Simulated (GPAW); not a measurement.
# YN (Fm-3m) in GPAW: notebook

The runs below take YN through single point, with PBE, LDA.

All numbers are computed with GPAW 26.7.0; they aren't measurements. Logs are shortened: lines on timing, memory, paths and dates and some standing lists are left out, and cuts for length are marked. The log counts tension as positive stress, the text compression.

## (1) The crystal as given

Symmetry: Fm-3m, No. 225, cubic system. Conventional cell: a = 4.877 Å, b = 4.877 Å, c = 4.877 Å, α = 90.00°, β = 90.00°, γ = 90.00°. Around Y (site symmetry m-3m) lie 6 N at 2.44 Å. N (site symmetry m-3m) is surrounded by 6 Y at 2.44 Å.

## (2) Single point, PBE

Input file run.py:

```python
from ase.dft.bandgap import bandgap
from ase.io import read, write
from ase.units import GPa
from gpaw import GPAW, PW

atoms = read('YN.xyz')

calc = GPAW(mode=PW(800),
            xc='PBE',
            kpts={'size': (9, 9, 9), 'gamma': True},
            occupations={'name': 'methfessel-paxton', 'order': 0, 'width': 0.1},
            nbands=18,
            convergence={'density': 1e-05, 'energy': 1e-05},
            maxiter=150,
            txt='gpaw.txt')
atoms.calc = calc
energy = atoms.get_potential_energy()
forces = atoms.get_forces()
stress = atoms.get_stress()
calc.write('gs.gpw')
write('result.traj', atoms)
print(f'Energy: {energy:.6f} eV')
print('Forces (eV/A):')
print(forces.round(4))
print('Stress (GPa):', (stress / GPa).round(3))
print('Fermi level:', round(calc.get_fermi_level(), 4), 'eV')
print(f'Gap: {bandgap(calc)[0]:.4f} eV, direct: {bandgap(calc, direct=True)[0]:.4f} eV')
```

Input file YN.xyz:

```xyz
2
Lattice="0.0000000000 2.4385000000 2.4385000000 2.4385000000 0.0000000000 2.4385000000 2.4385000000 2.4385000000 0.0000000000" Properties=species:S:1:pos:R:3 pbc="T T T"
Y      0.0000000000      0.0000000000      0.0000000000
N      2.4385000000      2.4385000000      2.4385000000
```

Potentials or basis: GPAW PAW data sets (gpaw-data 1.2.1), pw.

On the command line:

```console
$ OMP_NUM_THREADS=1 python run.py
```

gpaw.txt:

```text
__  _  _
 | _ |_)|_||  |
 |__||  | ||/\| - 26.7.0

Input parameters:
  mode=PW(ecut=800.0),
  convergence={'density': 1e-05, 'energy': 1e-05},
  kpts=MonkhorstPack(size=(9, 9, 9), gamma=True),
  maxiter=150,
  nbands=18,
  occupations=Occupations(name='methfessel-paxton', order=0, width=0.1),
  xc=XC(name='PBE')

Diagonalizing LCAO Hamiltonian
Converting LCAO to pw mode

               N

       Y

Atoms  # Å, Bohr magnetons
|   | symbol |        x |        y |        z |    initial magnetic moments |
|---|--------|----------|----------|----------|-----------------------------|
| 0 |      Y | 0.000000 | 0.000000 | 0.000000 | ( 0.0000,  0.0000,  0.0000) |
| 1 |      N | 2.438500 | 2.438500 | 2.438500 | ( 0.0000,  0.0000,  0.0000) |

Unit cell  # Å
| periodic |        x |        y |        z |  lengths |    angles |
|----------|----------|----------|----------|----------|-----------|
|      yes | 0.000000 | 2.438500 | 2.438500 | 3.448560 | 60.000000 |
|      yes | 2.438500 | 0.000000 | 2.438500 | 3.448560 | 60.000000 |
|      yes | 2.438500 | 2.438500 | 0.000000 | 3.448560 | 60.000000 |

Number of symmetries: 48
Symmetry operations  # r_c * U_cc + t_c -> r_c
|    | kind |            matrix            |
|----|------|------------------------------|
|  0 |  σ   |  1, 0, 0,  1, 0,-1,  1,-1, 0 |
|  1 |  C2  |  1, 0, 0,  1,-1, 0,  1, 0,-1 |
|  2 |  E   |  1, 0, 0,  0, 1, 0,  0, 0, 1 |
|  3 |  σ   |  1, 0, 0,  0, 0, 1,  0, 1, 0 |
|  4 |  C4  |  1, 0,-1,  1, 0, 0,  1,-1, 0 |
|  5 |  S6  |  1, 0,-1,  1,-1, 0,  1, 0, 0 |
|  6 |  σ   |  1, 0,-1,  0, 1,-1,  0, 0,-1 |
|  7 |  C3  |  1, 0,-1,  0, 0,-1,  0, 1,-1 |
|  8 |  S6  |  1,-1, 0,  1, 0, 0,  1, 0,-1 |
|  9 |  C4  |  1,-1, 0,  1, 0,-1,  1, 0, 0 |
| 10 |  C3  |  1,-1, 0,  0,-1, 1,  0,-1, 0 |
| 11 |  σ   |  1,-1, 0,  0,-1, 0,  0,-1, 1 |
| 12 |  σ   |  0, 1, 0,  1, 0, 0,  0, 0, 1 |
| 13 |  C4  |  0, 1, 0,  0, 1,-1, -1, 1, 0 |
| 14 |  C3  |  0, 1, 0,  0, 0, 1,  1, 0, 0 |
| 15 |  S6  |  0, 1, 0, -1, 1, 0,  0, 1,-1 |
| 16 |  C2  |  0, 1,-1,  1, 0,-1,  0, 0,-1 |
| 17 |  σ   |  0, 1,-1,  0, 1, 0, -1, 1, 0 |
| 18 |  S4  |  0, 1,-1,  0, 0,-1,  1, 0,-1 |
| 19 |  C4  |  0, 1,-1, -1, 1, 0,  0, 1, 0 |
| 20 |  C3  |  0, 0, 1,  1, 0, 0,  0, 1, 0 |
| 21 |  σ   |  0, 0, 1,  0, 1, 0,  1, 0, 0 |
| 22 |  S6  |  0, 0, 1,  0,-1, 1, -1, 0, 1 |
| 23 |  C4  |  0, 0, 1, -1, 0, 1,  0,-1, 1 |
| 24 |  S4  |  0, 0,-1,  1, 0,-1,  0, 1,-1 |
| 25 |  C3  |  0, 0,-1,  0, 1,-1,  1, 0,-1 |
| 26 |  C2  |  0, 0,-1,  0,-1, 0, -1, 0, 0 |
| 27 |  S6  |  0, 0,-1, -1, 0, 0,  0,-1, 0 |
| 28 |  S4  |  0,-1, 1,  1,-1, 0,  0,-1, 0 |
| 29 |  C4  |  0,-1, 1,  0, 0, 1, -1, 0, 1 |
| 30 |  C2  |  0,-1, 1,  0,-1, 0,  1,-1, 0 |
| 31 |  σ   |  0,-1, 1, -1, 0, 1,  0, 0, 1 |
| 32 |  C3  |  0,-1, 0,  1,-1, 0,  0,-1, 1 |
| 33 |  S6  |  0,-1, 0,  0, 0,-1, -1, 0, 0 |
| 34 |  S4  |  0,-1, 0,  0,-1, 1,  1,-1, 0 |
| 35 |  C2  |  0,-1, 0, -1, 0, 0,  0, 0,-1 |
| 36 |  C2  | -1, 1, 0,  0, 1, 0,  0, 1,-1 |
| 37 |  S6  | -1, 1, 0,  0, 1,-1,  0, 1, 0 |
| 38 |  S4  | -1, 1, 0, -1, 0, 1, -1, 0, 0 |
| 39 |  C3  | -1, 1, 0, -1, 0, 0, -1, 0, 1 |
| 40 |  S6  | -1, 0, 1,  0, 0, 1,  0,-1, 1 |
| 41 |  C2  | -1, 0, 1,  0,-1, 1,  0, 0, 1 |
| 42 |  C3  | -1, 0, 1, -1, 1, 0, -1, 0, 0 |
| 43 |  S4  | -1, 0, 1, -1, 0, 0, -1, 1, 0 |
| 44 |  C2  | -1, 0, 0,  0, 0,-1,  0,-1, 0 |
| 45 |  i   | -1, 0, 0,  0,-1, 0,  0, 0,-1 |
| 46 |  σ   | -1, 0, 0, -1, 1, 0, -1, 0, 1 |
| 47 |  C2  | -1, 0, 0, -1, 0, 1, -1, 1, 0 |

BZ-sampling:
  Number of BZ points: 729
  Number of IBZ points: 35

  Monkhorst-Pack size: [9, 9, 9]
  Monkhorst-Pack shift: [0, 0, 0]

K-points  # in reciprocal-cell coordinates
|     |                                coordinates |     weight |
|-----|--------------------------------------------|------------|
|   0 | (  0.00000000,   0.00000000,   0.00000000) | 0.00137174 |
|   1 | (  0.11111111,   0.11111111,   0.00000000) | 0.00823045 |
|   2 | (  0.11111111,   0.11111111,   0.11111111) | 0.01097394 |
|   3 | (  0.22222222,   0.11111111,   0.11111111) | 0.01646091 |
|   4 | (  0.22222222,   0.22222222,   0.00000000) | 0.00823045 |
|   5 | (  0.22222222,   0.22222222,   0.11111111) | 0.03292181 |
|   6 | (  0.22222222,   0.22222222,   0.22222222) | 0.01097394 |
|   7 | (  0.33333333,   0.22222222,   0.11111111) | 0.03292181 |
|   8 | (  0.33333333,   0.22222222,   0.22222222) | 0.03292181 |
|   9 | (  0.33333333,   0.33333333,  -0.33333333) | 0.01646091 |
| ... |                                            |            |
|  34 | (  0.44444444,   0.44444444,   0.44444444) | 0.01097394 |

Plane wave coefficients: 1504
Cutoff: 800.0 eV

Spin-components: 1 (collinear spins)
Bands:           18
Projectors:      11
Spin-degeneracy: 2
Datatype:        complex128

Parallelization:
  kpt:    1
  domain: 1
  band:   1

Density:
  Valence electrons: 16.0
  Components: 1
  Grid points: [24 24 24]
  Charge: 0.0  # |e|

Potential:
  Grid points: [24 24 24]

species:
  Y:
    name:    Yttrium
    Z:       39.0
    valence: 11
    core:    28
    charge:  0.0  # [|e|]
    compensation charges:
      type: gauss
      rc: 0.40  # [Å]
      lmax: 2
    cutoffs:
      filter: 2.39  # [Å]
      core: 1.70  # [Å]
    projectors
    | kind |    occ | energy [eV] | rcut [Å] |
    |------|--------|-------------|----------|
    |   4s |  2.000 |     -47.973 |    1.328 |
    |   5s |  2.000 |      -4.101 |    1.328 |
    |   4p |  6.000 |     -27.921 |    1.318 |
    |   5p |  0.000 |      -1.441 |    1.318 |
    |   4d |  1.000 |      -2.517 |    1.286 |
    |    d |        |      24.695 |    1.286 |

    Using partial waves for Y as LCAO basis

  N:
    name:    Nitrogen
    Z:       7.0
    valence: 5
    core:    2
    charge:  0.0  # [|e|]
    compensation charges:
      type: gauss
      rc: 0.18  # [Å]
      lmax: 2
    cutoffs:
      filter: 1.11  # [Å]
      core: 0.96  # [Å]
    projectors
    | kind |    occ | energy [eV] | rcut [Å] |
    |------|--------|-------------|----------|
    |   2s |  2.000 |     -18.583 |    0.603 |
    |   2p |  3.000 |      -7.089 |    0.529 |
    |    s |        |       8.629 |    0.603 |
    |    p |        |      20.123 |    0.529 |
    |    d |        |       0.000 |    0.577 |

    Using partial waves for N as LCAO basis

Reference energy: -93573.105437  # eV

eigensolver:
  PPCG
  Converge bands: occupied
  niter=2

density mixing:
  MSR1-Mixer
  Pratt-step length: 0.05
  Maximum mixing coefficient: 0.75
  Old densities: 10
  SVD Regularization: 0.005
  Good broyden scale: 1.0
  Trust region scale: 1.0
  Backstep threshold: 4.0
  History deletion threshold: 6.0
  Fourier metric: weight=20.0, sigma=0.015

occupation numbers:
  Methfessel-Paxton:
    width: 0.1000  # eV
    order: 0

poisson solver:
  ecut: 6400.0  # eV

xc functional:
  name: PBE with 2 nearest neighbor stencil

convergence criteria:
- Maximum integral of absolute [dens]ity change: 1e-05 electrons / valence electron
- Maximum [total energy] change in last 3 cyles: 1e-05 eV / valence electron
- Maximum integral of absolute [eigenst]ate change: 4e-08 eV^2 / valence electron
maximum number of iterations: 150

SCF iterations
|iter     | |      energy | eigst |  dens |
|---------|-|-------------|-------|-------|
|iter:   1| |  -18.656896 | -0.25 |       |
|iter:   2| |  -17.963522 | -2.15 | -0.81 |
|iter:   3| |  -16.581841 | -1.26 | -0.88 |
|iter:   4| |  -16.577102 | -2.71 | -1.48 |
|iter:   5| |  -16.583785 | -3.02 | -1.66 |
|iter:   6| |  -16.583123 | -4.66 | -2.61 |
|iter:   7| |  -16.583142 | -5.75 | -3.18 |
|iter:   8| |  -16.583145c| -7.08 | -3.72 |
|iter:   9| |  -16.583144c| -8.26c| -4.34 |
|iter:  10| |  -16.583144c| -9.06c| -5.40c|

Converged in 10 steps
Energy contributions relative to reference atoms: (reference = -93573.105437)

Energy contributions:
  Kinetic:          15.734731
  Coulomb:         -15.754314
  Zero:             -0.189041
  External:          0.000000
  Xc:              -16.374459
  Entropy:          -0.000124
  Spinorbit:         0.000000
  ----------------------------
  Free energy:     -16.583206
  Extrapolated:    -16.583144

dipole moment: (-18.174324, -18.174324, -18.174324)  # |e|*Ang

Fermi level: 8.630
Eigenvalues  # (at kpt = [0.000, 0.000, 0.000])
| band index |      eig [eV] | occ [0-2] |
|------------|---------------|-----------|
|          0 |       -32.266 |     2.000 |
|          1 |       -11.931 |     2.000 |
|          2 |       -11.931 |     2.000 |
|          3 |       -11.931 |     2.000 |
|          4 |        -4.380 |     2.000 |
|          5 |         8.512 |     1.904 |
[... 8 lines left out ...]
|         14 |        19.419 |     0.000 |
|         15 |        31.931 |     0.000 |
|        ... |               |           |
|         17 |        31.931 |     0.000 |

Gap: 0.258 eV
Transition (v -> c):
  (s=0, k=0, n=7, [0.00, 0.00, 0.00]) -> (s=0, k=30, n=8, [0.44, 0.44, 0.00])
Direct/indirect transitions are different
Direct gap: 0.660 eV
Transition at: (s=0, k=30, n=7, [0.44, 0.44, 0.00])

Forces  # eV/Ang
|       x |        y |        z |
|---------|----------|----------|
| 0.00000 |  0.00000 |  0.00000 |  # Y    0
| 0.00000 | -0.00000 | -0.00000 |  # N    1

Stress tensor  # eV/Ang^3
|         x |         y |         z |
|-----------|-----------|-----------|
| -0.010831 | -0.000000 |  0.000000 |
| -0.000000 | -0.010831 | -0.000000 |
|  0.000000 | -0.000000 | -0.010831 |

# Writing to gs.gpw (mode='')
```

Wall time 22 s (1 thread of Arm Neoverse V1, shared host); peak memory 0.16 GiB.

Results:

```yaml
Free_energy: -16.5832 eV
Pressure: 1.7 GPa
Band_gap_on_the_k_mesh: 0.26 eV, indirect (least direct gap 0.66 eV)
```

Caveat: an odd mesh through Γ misses points on the zone boundary, where band edges often lie.

[end of part 1 of 2]
